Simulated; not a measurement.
## BiTeBr: the effect of functional

The system is BiTeBr.

```xyz
3
Lattice="4.3663 0.0000 0.0000 -2.1832 3.7814 0.0000 0.0000 0.0000 6.8974" Properties=species:S:1:pos:R:3 pbc="T T T"
Bi    0.0000    0.0000    0.0424
Te    0.0000    2.5209    1.7997
Br    2.1832    1.2605    5.0552
```

The cell is a database's computed one.

The cell isn't the ideal one: volume scaled by 1.04.

Alike in all runs:

* Program: an electronic-structure code
* Task: single point
* Potentials or basis: all-electron LAPW, scalar-relativistic
* Cutoff: 187 eV (chosen from the basis error)
* Basis error allowed: 0.002 eV/atom
* k mesh: 7 × 7 × 4
* Occupations: fermi-dirac, width 0.05 eV
* Spin: no spin polarisation

```tsv
functional	gap on the mesh (eV)	pressure (GPa)	largest force (eV/Å)
LDA	?	?	?
PBEsol	1.21	-2.4	0.39
r2SCAN	1.56	-1.4	0.36
```

Question: What does the run with functional LDA give?

Answer: gap on the mesh 1.15 eV; pressure -3.5 GPa; largest force 0.48 eV/Å.

Caveats: spin-orbit coupling is left out, which as a rule narrows the gap of such compounds by several tenths of an eV; an odd mesh through Γ misses points on the zone boundary, where band edges often lie; this functional lacks dispersion, which binds the layers, so the pressure and a relaxed spacing across them are unreliable (some runs).

Wall time of the runs with 3 atoms in the input: PBEsol single point, 26 s; LDA single point, 27 s; r2SCAN single point, 36 s. They ran on 2 threads of AMD EPYC 7R43 (Zen 3). Launch command: `dft run input.yaml --threads 2 --pin off --max-ram 6144MiB --backend cpu --events-out ev --progress --plain --runs-dir out`. This isn't a like-for-like benchmark. The hosts were shared, and the program was a development build.
